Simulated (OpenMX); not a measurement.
GaAs:

```
As Ga
1.0
     2.67506    0.00000    0.00000
     0.00000    5.26948    0.00000
     0.00000    0.00000    2.82210
As Ga
1 1
Direct
  0.99982 0.00638 0.99625
  0.97303 0.50169 0.64582
```

The cell comes from a database or a generator and needn't be the stable form of this composition.

The cell isn't the ideal one: atoms moved at random, drawn with an rms of 0.05 Å.

Base run:

| Item | Value |
| --- | --- |
| Program | OpenMX 3.8.5 |
| Functional | PBE |
| Potentials or basis | OpenMX 2013 PBE set, As7.0-s3p2d1, Ga7.0-s2p2d1, grid cutoff 500 Ry |
| k mesh | 11 × 5 × 9 |
| Occupations | fermi-dirac, width 0.05 eV |
| Spin | no spin polarisation |

Its results: band gap on the k mesh none (metal or under the smearing width); pressure 3.1 GPa; largest force 0.112 eV/Å.

Problem. The run is repeated on the same cell with these changes: potentials or basis from OpenMX 2013 PBE set, As7.0-s3p2d1, Ga7.0-s2p2d1, grid cutoff 500 Ry to OpenMX 2013 PBE set, As7.0-s3p2d2, Ga7.0-s3p2d2, grid cutoff 500 Ry. What comes out?

Solution. Band gap on the k mesh none (metal or under the smearing width); pressure 1.4 GPa; largest force 0.085 eV/Å.

Caveats: the basis of atomic orbitals isn't converged, which shifts pressures, moduli and gaps.

Of two timed runs behind this (PBE single point; inputs of 2 atoms), the shorter needed 60 s of wall time and the longer 1.7 min, on one thread of Arm Neoverse V1. Launch command: `openmx GaAs.dat -nt 1 > GaAs.std`. The hosts were shared with other jobs.
